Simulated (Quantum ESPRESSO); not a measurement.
# LiMnAs (P4/nmm) in Quantum ESPRESSO: band structure with PBEsol

Aim: the band structure of LiMnAs with PBEsol.

Everything below comes from runs of Quantum ESPRESSO 7.5. Logs are shortened: lines on timing, memory, paths and dates and some standing lists are left out, and cuts for length are marked.

### Step 1. Starting point

It takes space group P4/nmm (No. 129, tetragonal). The conventional cell has a = 4.263 Å, b = 4.263 Å, c = 6.179 Å, α = 90.00°, β = 90.00°, γ = 90.00°. As (site symmetry 4mm) is surrounded by 4 Mn at 2.60 Å and 4 Li at 2.66 Å. Mn (site symmetry -4m2) has 4 As at 2.60 Å as nearest neighbours. Li (site symmetry -4m2) is surrounded by 4 As at 2.66 Å and 4 Li at 3.01 Å.

### Step 2. Band structure, PBEsol, collinear spin, ferromagnetic start

The input, pw.in:

```
&CONTROL
  calculation = 'scf'
  prefix = 'pwscf'
  outdir = './tmp'
  pseudo_dir = './pseudo'
  tprnfor = .true.
  tstress = .true.
  disk_io = 'low'
/
&SYSTEM
  ibrav = 0
  celldm(1) = 8
  nat = 6
  ntyp = 3
  ecutwfc = 45
  ecutrho = 360
  nbnd = 35
  occupations = 'smearing'
  smearing = 'fd'
  degauss = 0.00367493
  nspin = 2
  starting_magnetization(1) = 0
  starting_magnetization(2) = 0.2667
  starting_magnetization(3) = 0
/
&ELECTRONS
  conv_thr = 1.2d-09
  electron_maxstep = 120
  mixing_beta = 0.3
/
ATOMIC_SPECIES
As    74.9216 as_pbesol_v1.uspp.F.UPF
Mn    54.9380 mn_pbesol_v1.5.uspp.F.UPF
Li     6.9400 li_pbesol_v1.4.uspp.F.UPF
CELL_PARAMETERS alat
  1.0069878086600   0.0000000000000   0.0000000000000
  0.0000000000000   1.0069878086600   0.0000000000000
  0.0000000000000   0.0000000000000   1.4595772155078
ATOMIC_POSITIONS crystal
As     0.5000000000    0.0000000000    0.2420000000
As     0.0000000000    0.5000000000    0.7580000000
Mn     0.5000000000    0.5000000000    0.0000000000
Mn     0.0000000000    0.0000000000    0.0000000000
Li     0.5000000000    0.5000000000    0.5000000000
Li     0.0000000000    0.0000000000    0.5000000000
K_POINTS automatic
6 6 5 0 0 0
```

The input, bands.in:

```
&CONTROL
  calculation = 'bands'
  prefix = 'pwscf'
  outdir = './tmp'
  pseudo_dir = './pseudo'
  disk_io = 'low'
  verbosity = 'high'
/
&SYSTEM
  ibrav = 0
  celldm(1) = 8
  nat = 6
  ntyp = 3
  ecutwfc = 45
  ecutrho = 360
  nbnd = 35
  occupations = 'smearing'
  smearing = 'fd'
  degauss = 0.00367493
  nspin = 2
  starting_magnetization(1) = 0
  starting_magnetization(2) = 0.2667
  starting_magnetization(3) = 0
/
&ELECTRONS
  conv_thr = 1d-08
  electron_maxstep = 120
  mixing_beta = 0.3
  diago_full_acc = .true.
  startingwfc = 'random'
/
ATOMIC_SPECIES
As    74.9216 as_pbesol_v1.uspp.F.UPF
Mn    54.9380 mn_pbesol_v1.5.uspp.F.UPF
Li     6.9400 li_pbesol_v1.4.uspp.F.UPF
CELL_PARAMETERS alat
  1.0069878086600   0.0000000000000   0.0000000000000
  0.0000000000000   1.0069878086600   0.0000000000000
  0.0000000000000   0.0000000000000   1.4595772155078
ATOMIC_POSITIONS crystal
As     0.5000000000    0.0000000000    0.2420000000
As     0.0000000000    0.5000000000    0.7580000000
Mn     0.5000000000    0.5000000000    0.0000000000
Mn     0.0000000000    0.0000000000    0.0000000000
Li     0.5000000000    0.5000000000    0.5000000000
Li     0.0000000000    0.0000000000    0.5000000000
K_POINTS crystal
60
 0.0000000000  0.0000000000  0.0000000000 1
 0.0000000000  0.0833333333  0.0000000000 1
 0.0000000000  0.1666666667  0.0000000000 1
 0.0000000000  0.2500000000  0.0000000000 1
 0.0000000000  0.3333333333  0.0000000000 1
 0.0000000000  0.4166666667  0.0000000000 1
 0.0000000000  0.5000000000  0.0000000000 1
 0.0833333333  0.5000000000  0.0000000000 1
 0.1666666667  0.5000000000  0.0000000000 1
 0.2500000000  0.5000000000  0.0000000000 1
 0.3333333333  0.5000000000  0.0000000000 1
 0.4166666667  0.5000000000  0.0000000000 1
 0.5000000000  0.5000000000  0.0000000000 1
 0.4444444444  0.4444444444  0.0000000000 1
 0.3888888889  0.3888888889  0.0000000000 1
 0.3333333333  0.3333333333  0.0000000000 1
 0.2777777778  0.2777777778  0.0000000000 1
 0.2222222222  0.2222222222  0.0000000000 1
 0.1666666667  0.1666666667  0.0000000000 1
 0.1111111111  0.1111111111  0.0000000000 1
 0.0555555556  0.0555555556  0.0000000000 1
 0.0000000000  0.0000000000  0.0000000000 1
 0.0000000000  0.0000000000  0.1250000000 1
 0.0000000000  0.0000000000  0.2500000000 1
 0.0000000000  0.0000000000  0.3750000000 1
 0.0000000000  0.0000000000  0.5000000000 1
 0.0000000000  0.0833333333  0.5000000000 1
 0.0000000000  0.1666666667  0.5000000000 1
 0.0000000000  0.2500000000  0.5000000000 1
 0.0000000000  0.3333333333  0.5000000000 1
 0.0000000000  0.4166666667  0.5000000000 1
 0.0000000000  0.5000000000  0.5000000000 1
 0.0714285714  0.5000000000  0.5000000000 1
 0.1428571429  0.5000000000  0.5000000000 1
 0.2142857143  0.5000000000  0.5000000000 1
 0.2857142857  0.5000000000  0.5000000000 1
 0.3571428571  0.5000000000  0.5000000000 1
 0.4285714286  0.5000000000  0.5000000000 1
 0.5000000000  0.5000000000  0.5000000000 1
 0.4500000000  0.4500000000  0.5000000000 1
 0.4000000000  0.4000000000  0.5000000000 1
 0.3500000000  0.3500000000  0.5000000000 1
 0.3000000000  0.3000000000  0.5000000000 1
 0.2500000000  0.2500000000  0.5000000000 1
 0.2000000000  0.2000000000  0.5000000000 1
 0.1500000000  0.1500000000  0.5000000000 1
 0.1000000000  0.1000000000  0.5000000000 1
 0.0500000000  0.0500000000  0.5000000000 1
 0.0000000000  0.0000000000  0.5000000000 1
 0.0000000000  0.5000000000  0.0000000000 1
 0.0000000000  0.5000000000  0.1250000000 1
 0.0000000000  0.5000000000  0.2500000000 1
 0.0000000000  0.5000000000  0.3750000000 1
 0.0000000000  0.5000000000  0.5000000000 1
 0.5000000000  0.5000000000  0.0000000000 1
 0.5000000000  0.5000000000  0.1000000000 1
 0.5000000000  0.5000000000  0.2000000000 1
 0.5000000000  0.5000000000  0.3000000000 1
 0.5000000000  0.5000000000  0.4000000000 1
 0.5000000000  0.5000000000  0.5000000000 1
```

Potentials or basis: GBRV 1.5 PBEsol.

Command:

```console
$ OMP_NUM_THREADS=1 mpirun -n 2 pw.x -nk 2 -in pw.in > pw.out
$ OMP_NUM_THREADS=1 mpirun -n 2 pw.x -nk 2 -in bands.in > bands.out
```

pw.out:

```text
This program is part of the open-source Quantum ESPRESSO suite
     for quantum simulation of materials; please cite
         "P. Giannozzi et al., J. Phys.:Condens. Matter 21 395502 (2009);
         "P. Giannozzi et al., J. Phys.:Condens. Matter 29 465901 (2017);
         "P. Giannozzi et al., J. Chem. Phys. 152 154105 (2020);
     in publications or presentations arising from this work. More details at

     Message from routine setup:
     using ibrav=0 with symmetry is DISCOURAGED, use correct ibrav instead

     K-points division:     npool     =       2
     Subspace diagonalization in iterative solution of the eigenvalue problem:
     a serial algorithm will be used

     G-vector sticks info
     --------------------
     sticks:   dense  smooth     PW     G-vecs:    dense   smooth      PW
     Sum        1861     933    277                87411    30925    4975

     Using Slab Decomposition

     bravais-lattice index     =            0
     lattice parameter (alat)  =       8.0000  a.u.
     unit-cell volume          =     757.7841 (a.u.)^3
     number of atoms/cell      =            6
     number of atomic types    =            3
     number of electrons       =        46.00
     number of Kohn-Sham states=           35
     kinetic-energy cutoff     =      45.0000  Ry
     charge density cutoff     =     360.0000  Ry
     scf convergence threshold =      1.2E-09
     mixing beta               =       0.3000
     number of iterations used =            8  plain     mixing
     Exchange-correlation= SLA  PW   PSX  PSC
                           (   1   4  10   8   0   0   0)

     celldm(1)=   8.000000  celldm(2)=   0.000000  celldm(3)=   0.000000
     celldm(4)=   0.000000  celldm(5)=   0.000000  celldm(6)=   0.000000

     crystal axes: (cart. coord. in units of alat)
               a(1) = (   1.006988   0.000000   0.000000 )
               a(2) = (   0.000000   1.006988   0.000000 )
               a(3) = (   0.000000   0.000000   1.459577 )

     reciprocal axes: (cart. coord. in units 2 pi/alat)
               b(1) = (  0.993061  0.000000  0.000000 )
               b(2) = (  0.000000  0.993061  0.000000 )
               b(3) = (  0.000000  0.000000  0.685130 )

     PseudoPot. # 1 for As read from file:
     as_pbesol_v1.uspp.F.UPF
     Pseudo is Ultrasoft + core correction, Zval =  5.0
     Generated by new atomic code, or converted to UPF format
     Using radial grid of  875 points,  6 beta functions with:
                l(1) =   0
                l(2) =   0
                l(3) =   1
                l(4) =   1
                l(5) =   2
                l(6) =   2
     Q(r) pseudized with  8 coefficients,  rinner =    1.300   1.300   1.300
                                                       1.300   1.300

[... 95 lines left out ...]
     Starting wfcs are   44 randomized atomic wfcs

     Self-consistent Calculation

     iteration #  1     ecut=    45.00 Ry     beta= 0.30
     Davidson diagonalization with overlap
     ethr =  1.00E-02,  avg # of iterations =  3.5

     total energy              =    -521.11866303 Ry
     estimated scf accuracy    <      26.08751132 Ry
[... 75 lines left out ...]
     total magnetization       =     8.00 Bohr mag/cell
     absolute magnetization    =     8.25 Bohr mag/cell

     iteration #  9     ecut=    45.00 Ry     beta= 0.30
     Davidson diagonalization with overlap
     c_bands:  1 eigenvalues not converged
     ethr =  5.78E-06,  avg # of iterations =  3.0

     negative rho (up, down):  0.000E+00 2.617E-04

     total energy              =    -530.94856130 Ry
     estimated scf accuracy    <       0.00064859 Ry

     total magnetization       =     8.13 Bohr mag/cell
     absolute magnetization    =     8.37 Bohr mag/cell

     iteration # 10     ecut=    45.00 Ry     beta= 0.30
     Davidson diagonalization with overlap
     c_bands:  1 eigenvalues not converged
     ethr =  1.41E-06,  avg # of iterations =  5.1

     negative rho (up, down):  0.000E+00 2.839E-04

     total energy              =    -530.94877965 Ry
     estimated scf accuracy    <       0.00013969 Ry
[... 76 lines left out ...]
     iteration # 17     ecut=    45.00 Ry     beta= 0.30
     Davidson diagonalization with overlap
     ethr =  1.01E-11,  avg # of iterations =  2.6

     negative rho (up, down):  0.000E+00 3.151E-04

     Magnetic moment per site  (integrated on atomic sphere of radius R)
     atom   1 (R=0.254)  charge=  3.1019  magn= -0.0280
     atom   2 (R=0.254)  charge=  3.1019  magn= -0.0280
     atom   3 (R=0.254)  charge= 13.2927  magn=  3.7796
     atom   4 (R=0.254)  charge= 13.2927  magn=  3.7796
     atom   5 (R=0.259)  charge=  2.4105  magn=  0.0331
     atom   6 (R=0.259)  charge=  2.4105  magn=  0.0331

     End of self-consistent calculation

 ------ SPIN UP ------------

          k = 0.0000 0.0000 0.0000 (  3889 PWs)   bands (ev):

   -74.3558 -74.3480 -43.3918 -43.3823 -43.1552 -43.1552 -43.1094 -43.1094
   -38.9768 -38.9607  -4.8739  -3.8522   1.6932   2.7110   2.8941   2.8941
     3.3936   3.6394   3.6394   4.1772   4.5451   4.8442   5.1249   5.1249
     5.4217   7.1013   7.8193   7.8193   7.9711   8.9042   9.8122  10.3190
    10.4012  10.4012  15.3255
[... 227 lines left out ...]
   -74.3519 -74.3519 -43.3868 -43.3868 -43.1606 -43.1606 -43.1052 -43.1052
   -38.9685 -38.9685  -3.7928  -3.7928   1.7429   1.7429   3.3134   3.3134
     3.6067   3.6067   3.6797   3.6797   3.9876   3.9876   4.5249   4.5249
     4.7297   4.7297   5.7026   5.7026  10.2302  10.2302  11.5711  11.5711
    12.2089  12.2089  13.4728

 ------ SPIN DOWN ----------

          k = 0.0000 0.0000 0.0000 (  3889 PWs)   bands (ev):

   -70.0955 -70.0863 -39.1367 -39.1245 -39.0412 -39.0412 -38.9858 -38.9858
   -38.9557 -38.9398  -4.7123  -3.7741   2.4508   4.3199   4.3199   4.3711
     4.6284   4.6284   6.3582   7.5051   7.7065   7.7185   8.2419   8.2419
     8.3978   8.6542   9.1219   9.6792   9.6792  10.6977  10.9429  10.9429
    11.0103  11.5419  16.0826
[... 227 lines left out ...]
   -70.0908 -70.0908 -39.1306 -39.1306 -39.0482 -39.0482 -38.9805 -38.9805
   -38.9471 -38.9471  -3.7216  -3.7216   2.5620   2.5620   3.8501   3.8501
     3.9787   3.9787   6.6815   6.6815   6.8396   6.8396   7.9403   7.9403
     8.1661   8.1661   9.1528   9.1528  10.8646  10.8646  12.6261  12.6261
    13.1105  13.1105  14.1072

     the Fermi energy is     6.7147 ev

!    total energy              =    -530.94887639 Ry
     estimated scf accuracy    <          3.8E-10 Ry
     smearing contrib. (-TS)   =      -0.00253903 Ry
     internal energy E=F+TS    =    -530.94633736 Ry

     The total energy is F=E-TS. E is the sum of the following terms:
     one-electron contribution =    -392.56290788 Ry
     hartree contribution      =     204.59465882 Ry
     xc contribution           =    -121.99505374 Ry
     ewald contribution        =    -220.98303456 Ry

     total magnetization       =     8.33 Bohr mag/cell
     absolute magnetization    =     8.55 Bohr mag/cell

     convergence has been achieved in  17 iterations

     negative rho (up, down):  0.000E+00 3.151E-04

     Forces acting on atoms (cartesian axes, Ry/au):

     atom    1 type  1   force =     0.00000000    0.00000000   -0.02834731
     atom    2 type  1   force =     0.00000000    0.00000000    0.02834731
     atom    3 type  2   force =     0.00000000    0.00000000    0.00000000
     atom    4 type  2   force =     0.00000000    0.00000000    0.00000000
     atom    5 type  3   force =     0.00000000    0.00000000    0.00000000
     atom    6 type  3   force =     0.00000000    0.00000000   -0.00000000

     Total force =     0.040089     Total SCF correction =     0.000011

     Computing stress (Cartesian axis) and pressure

     negative rho (up, down):  0.000E+00 3.151E-04
          total   stress  (Ry/bohr**3)                   (kbar)     P=      -43.33
  -0.00029863   0.00000000   0.00000000          -43.93        0.00        0.00
   0.00000000  -0.00029863   0.00000000            0.00      -43.93        0.00
   0.00000000   0.00000000  -0.00028640            0.00        0.00      -42.13

=------------------------------------------------------------------------------=
   JOB DONE.
=------------------------------------------------------------------------------=
```

Run time: 4.3 min. Hardware: 2 MPI ranks of Intel Xeon 6975P-C (Granite Rapids), shared host; peak memory 0.66 GiB.

What came out:

| Property | Result |
| --- | --- |
| Free energy | -7223.9275 eV |
| Pressure | -4.3 GPa |
| Largest force | 0.729 eV/Å |
| Band gap on the k mesh | none (metal or under the smearing width) |
| Net moment | 8.33 μB per cell |
| Absolute moment | 8.55 μB per cell |
| Site moments | As -0.03; Mn +3.78; Li +0.03 μB |
| Valence electrons inside the program's atomic spheres | As 3.10; Mn 13.29; Li 2.41 |

Forces in eV/Å, atoms in the order of the input:
```
As   0.000  0.000 -0.729
As   0.000  0.000  0.729
Mn   0.000  0.000  0.000
Mn   0.000  0.000  0.000
Li   0.000  0.000  0.000
Li   0.000  0.000  0.000
```

Levels at the corners of the path, in eV from the Fermi level:
Spin up:
```
point  band 23  band 24  band 25  band 26  band 27  band 28  band 29  band 30  band 31  band 32
    Γ    -1.59    -1.59    -1.29     0.39     1.10     1.10     1.26     2.19     3.10     3.60
    X    -2.43    -2.43    -1.00    -1.00     0.10     0.10     3.21     3.21     4.95     4.95
    M    -2.19    -2.19    -1.77    -1.77    -1.11    -1.11     1.79     1.79     3.39     3.39
    Γ    -1.59    -1.59    -1.29     0.39     1.10     1.10     1.26     2.19     3.10     3.60
    Z    -1.29    -1.21    -1.21    -0.44     0.06     0.06     2.72     2.79     2.95     3.90
    R    -2.49    -2.49     0.07     0.07     0.24     0.24     2.42     2.42     4.25     4.25
    A    -2.19    -2.19    -2.00    -2.00    -1.01    -1.01     4.03     4.03     4.88     4.88
    Z    -1.29    -1.21    -1.21    -0.44     0.06     0.06     2.72     2.79     2.95     3.90
    X    -2.43    -2.43    -1.00    -1.00     0.10     0.10     3.21     3.21     4.95     4.95
    R    -2.49    -2.49     0.07     0.07     0.24     0.24     2.42     2.42     4.25     4.25
    M    -2.19    -2.19    -1.77    -1.77    -1.11    -1.11     1.79     1.79     3.39     3.39
    A    -2.19    -2.19    -2.00    -2.00    -1.01    -1.01     4.03     4.03     4.88     4.88
```
Spin down:
```
point  band 16  band 17  band 18  band 19  band 20  band 21  band 22  band 23
    Γ    -2.34    -2.09    -2.09    -0.36     0.79     0.99     1.00     1.53
    X    -2.92    -2.08    -2.08     0.58     0.58     0.68     0.68     1.01
    M    -2.51    -2.43    -2.43    -0.43    -0.43     0.01     0.01     1.33
    Γ    -2.34    -2.09    -2.09    -0.36     0.79     0.99     1.00     1.53
    Z    -2.52    -1.90    -1.90    -0.35     0.57     0.71     1.38     1.69
    R    -2.10    -2.08    -2.08     0.53     0.53     0.71     0.71     0.91
    A    -2.91    -2.76    -2.76     0.00     0.00     0.14     0.14     1.22
    Z    -2.52    -1.90    -1.90    -0.35     0.57     0.71     1.38     1.69
    X    -2.92    -2.08    -2.08     0.58     0.58     0.68     0.68     1.01
    R    -2.10    -2.08    -2.08     0.53     0.53     0.71     0.71     0.91
    M    -2.51    -2.43    -2.43    -0.43    -0.43     0.01     0.01     1.33
    A    -2.91    -2.76    -2.76     0.00     0.00     0.14     0.14     1.22
```

Caveat: some levels on the path didn't converge; only a ferromagnetic start was run, and an antiferromagnetic order may lie lower in energy.
